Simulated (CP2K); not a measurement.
Here is a CP2K 2026.2 calculation.

The input ki_scf.inp:

```
&GLOBAL
  PROJECT ki_scf
  RUN_TYPE ENERGY_FORCE
  PRINT_LEVEL LOW
&END GLOBAL
&FORCE_EVAL
  METHOD QS
  STRESS_TENSOR ANALYTICAL
  &DFT
    BASIS_SET_FILE_NAME BASIS_MOLOPT_UZH
    POTENTIAL_FILE_NAME POTENTIAL_UZH
    &MGRID
      CUTOFF 450
      REL_CUTOFF 60
      NGRIDS 5
    &END MGRID
    &QS
      METHOD GPW
      EPS_DEFAULT 1.0E-10
    &END QS
    &KPOINTS
      SCHEME MONKHORST-PACK 7 7 7
      GAMMA_CENTERED T
      SYMMETRY T
      SYMMETRY_BACKEND SPGLIB
    &END KPOINTS
    &SCF
      SCF_GUESS ATOMIC
      EPS_SCF 1.0E-6
      MAX_SCF 100
      ADDED_MOS 10
      CHOLESKY OFF
      EPS_EIGVAL 1.0E-7
      &DIAGONALIZATION ON
        ALGORITHM STANDARD
      &END DIAGONALIZATION
      &MIXING ON
        METHOD BROYDEN_MIXING
        ALPHA 0.4
        BETA 1.5
        NBUFFER 8
      &END MIXING
      &SMEAR ON
        METHOD GAUSSIAN
        SIGMA [eV] 0.02
      &END SMEAR
    &END SCF
    &XC
      &XC_FUNCTIONAL
        &GGA_X_PBE_SOL
        &END GGA_X_PBE_SOL
        &GGA_C_PBE_SOL
        &END GGA_C_PBE_SOL
      &END XC_FUNCTIONAL
    &END XC
    &PRINT
      &KPOINTS ON
      &END KPOINTS
      &MULLIKEN ON
      &END MULLIKEN
      &MO ON
        ENERGIES T
        OCCUPATION_NUMBERS T
        &EACH
          QS_SCF 0
        &END EACH
        ADD_LAST NUMERIC
      &END MO
    &END PRINT
  &END DFT
  &SUBSYS
    &CELL
      A 4.9960983178 0.0000000000 0.0000000000
      B 2.4980491589 4.3267480630 0.0000000000
      C 2.4980491589 1.4422493543 4.0792971945
      PERIODIC XYZ
    &END CELL
    &COORD
      I   4.9960983178 2.8844987086 2.0396485972
      K   0.0000000000 0.0000000000 0.0000000000
    &END COORD
    &KIND I
      BASIS_SET TZVP-MOLOPT-PBE-GTH-q7
      POTENTIAL GTH-PBE-q7
    &END KIND
    &KIND K
      BASIS_SET TZVP-MOLOPT-PBE-GTH-q9
      POTENTIAL GTH-PBE-q9
    &END KIND
    &PRINT
      &ATOMIC_COORDINATES ON
      &END ATOMIC_COORDINATES
      &CELL ON
      &END CELL
    &END PRINT
  &END SUBSYS
  &PRINT
    &FORCES ON
    &END FORCES
    &STRESS_TENSOR ON
    &END STRESS_TENSOR
  &END PRINT
&END FORCE_EVAL
```

Potentials or basis: POTENTIAL_UZH I GTH-PBE-q7, K GTH-PBE-q9; TZVP-MOLOPT-PBE-GTH basis.

The run is started by

```console
$ OMP_NUM_THREADS=1 cp2k.psmp -i ki_scf.inp -o ki_scf.out
```

Question: Estimate the Mulliken charges.

Answer: I -0.63; K +0.63 e.

Question: Estimate the band gap on the k mesh.

Answer: 3.75 eV, direct.

Question: What does it give for the pressure?

Answer: -0.2 GPa.

Caveat: the potentials were made for another functional, which shifts forces and pressure; spin-orbit coupling is left out, which moves the levels of the heavy elements; an odd mesh through Γ misses points on the zone boundary, where band edges often lie; the basis of atomic orbitals isn't converged, which shifts pressures, moduli and gaps.

The gap isn't set beside the measured one, since this odd mesh misses points on the zone boundary.

Time and hardware: the PBEsol single point behind this (2 atoms in its input) needed 21 s of wall time on one thread of Arm Neoverse V2. The host was shared, so the time is rough.
